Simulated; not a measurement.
## TiRh under changes of volume

One of the cells (15.116 Å³/atom); the others are scaled copies at fixed shape and fractional positions:

```
CELL_PARAMETERS angstrom
3.11520 0.00000 0.00000
0.00000 3.11520 0.00000
0.00000 0.00000 3.11520
ATOMIC_POSITIONS crystal
Rh 0.00000 0.00000 0.00000
Ti 0.50000 0.50000 0.50000
```

The cell comes from a database or a generator and needn't be the stable form of this composition.

* Program: an electronic-structure code
* Functional: LDA
* Potentials or basis: all-electron LAPW, scalar-relativistic
* Cutoff: 262 eV (chosen from the basis error)
* Basis error allowed: 0.001 eV/atom
* k mesh: 9 × 9 × 9
* Occupations: fermi-dirac, width 0.05 eV
* Spin: no spin polarisation

| volume (Å³/atom) | energy over the lowest point (meV/atom) | pressure (GPa) |
| --- | --- | --- |
| 14.209 | 0.00 | -1.4 |
| 14.511 | ? | ? |
| 14.813 | 21.49 | -9.6 |
| 15.116 | 43.02 | -13.1 |
| 15.418 | 70.68 | -16.1 |
| 15.720 | 103.81 | -18.8 |
| 16.023 | 141.78 | -21.3 |

What does the run at 14.511 Å³/atom give?

Energy over the lowest point 6.87 meV/atom; pressure -5.8 GPa.

Worked out: A Birch-Murnaghan fit of order 3 (a polynomial in V^(-2/3)) to the other rows has its minimum at 14.12 Å³/atom, just outside them, with B0 = V·E''(V) = 225 GPa and B' = 4.6. It gives 6.85 meV/atom at 14.511 Å³/atom, against the run's 6.87, and -dE/dV = -5.8 GPa, against -5.8.

Energies are extrapolated to zero smearing.

Time and hardware: 7 timed runs behind this (LDA single point; inputs of 2 atoms) took 7 to 8.3 s of wall time each (median 7.4 s), on one thread of Arm Neoverse V2. Launch command: `dft run input.yaml --threads 1 --pin off --max-ram 3072MiB --backend cpu --events-out ev --progress --plain --runs-dir out`. The hosts were shared, and the program was a development build.
